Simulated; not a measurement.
**AgI: the effect of functional**

The system is AgI.

```
I Ag
1.0
     0.00000    3.29998    3.29998
     3.29998    0.00000    3.29998
     3.29998    3.29998    0.00000
I Ag
1 1
Direct
  0.75000 0.75000 0.75000
  0.00000 0.00000 0.00000
```

Measurements of this composition are mostly on another form, of space group No. 229.

The cell isn't the ideal one: volume scaled by 1.06.

Alike in all runs:

| Item | Value |
| --- | --- |
| Program | unnamed code |
| Task | single point |
| Potentials or basis | all-electron LAPW, scalar-relativistic |
| Cutoff | 239 eV (chosen from the basis error) |
| Basis error allowed | 0.001 eV/atom |
| k mesh | 7 × 7 × 7 |
| Occupations | fermi-dirac, width 0.05 eV |
| Spin | no spin polarisation |

Problem. One run gave: gap on the mesh 1.83 eV; pressure -0.3 GPa. Which functional did it use?
A. LDA
B. r2SCAN
C. PBEsol

Solution. B.

```csv
functional,gap on the mesh (eV),pressure (GPa)
LDA,1.05,-3.5
PBEsol,1.21,-1.9
r2SCAN,1.83,-0.3
```

Caveats: spin-orbit coupling is left out, which moves the levels of the heavy elements.

Wall-clock times with 2 atoms in the input: LDA single point, 11 s; PBEsol single point, 15 s; r2SCAN single point, 21 s. They ran on one thread of Intel Xeon at 2.7 GHz. Each time covers all that its run computed. The hosts were shared, so the times are rough. The program was a development build.
